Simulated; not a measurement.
The system is Fe3RhN.

```
CELL_PARAMETERS angstrom
3.83944 0.00000 0.00000
0.00000 3.83944 0.00000
0.00000 0.00000 3.83944
ATOMIC_POSITIONS crystal
Rh 0.00000 0.00000 0.00000
Fe 0.50000 0.00000 0.50000
Fe 0.50000 0.50000 0.00000
Fe 0.00000 0.50000 0.50000
N 0.50000 0.50000 0.50000
```

The cell comes from a database or a generator and needn't be the stable form of this composition.

Base run:

- Program: an electronic-structure code
- Functional: PBE
- Potentials or basis: built-in PAW
- Cutoff: 420 eV (not typed: the program's choice for these potentials)
- k mesh: 6 × 6 × 6
- Occupations: fermi-dirac, width 0.05 eV
- Spin: collinear spin, ferromagnetic start
- Starting moments: [0.9, 4.5, 4.5, 4.5, 0.0] μB
- Fixed moment: 14.4 μB

Its results: pressure 46.5 GPa; site moments Rh +1.83; Fe +3.35; N +0.62 μB.

Problem. After a change of settings the same cell gave: pressure -17.5 GPa; site moments Rh +0.03; Fe +0.79; N -0.04 μB. Which change was it?
A. fixed moment from 14.4 μB to 12 μB; moments at the start from [0.9, 4.5, 4.5, 4.5, 0.0] to [0.75, 3.75, 3.75, 3.75, 0.0]
B. fixed moment from 14.4 μB to 9.6 μB; moments at the start from [0.9, 4.5, 4.5, 4.5, 0.0] to [0.6, 3.0, 3.0, 3.0, 0.0]
C. fixed moment from 14.4 μB to 7.2 μB; moments at the start from [0.9, 4.5, 4.5, 4.5, 0.0] to [0.45, 2.25, 2.25, 2.25, 0.0]
D. fixed moment from 14.4 μB to 2.4 μB; moments at the start from [0.9, 4.5, 4.5, 4.5, 0.0] to [0.15, 0.75, 0.75, 0.75, 0.0]

Solution. D.

Caveats: the total moment is fixed, so each spin has its own Fermi level; only a ferromagnetic start was run, and an antiferromagnetic order may lie lower in energy; the thresholds are loose for stress; the pressure on the cell as given is tens of GPa (some runs).

Run times: 7 timed runs behind this (PBE single point; inputs of 5 atoms) needed 3.7 to 5.3 s of wall time each (median 3.9 s), on 2 threads of Arm Neoverse V2. Launch command: `dft run input.yaml --threads 2 --pin off --max-ram 5632MiB --backend cpu --events-out ev --progress --plain --runs-dir out`. The hosts were shared, so the times are rough. The program was a development build.
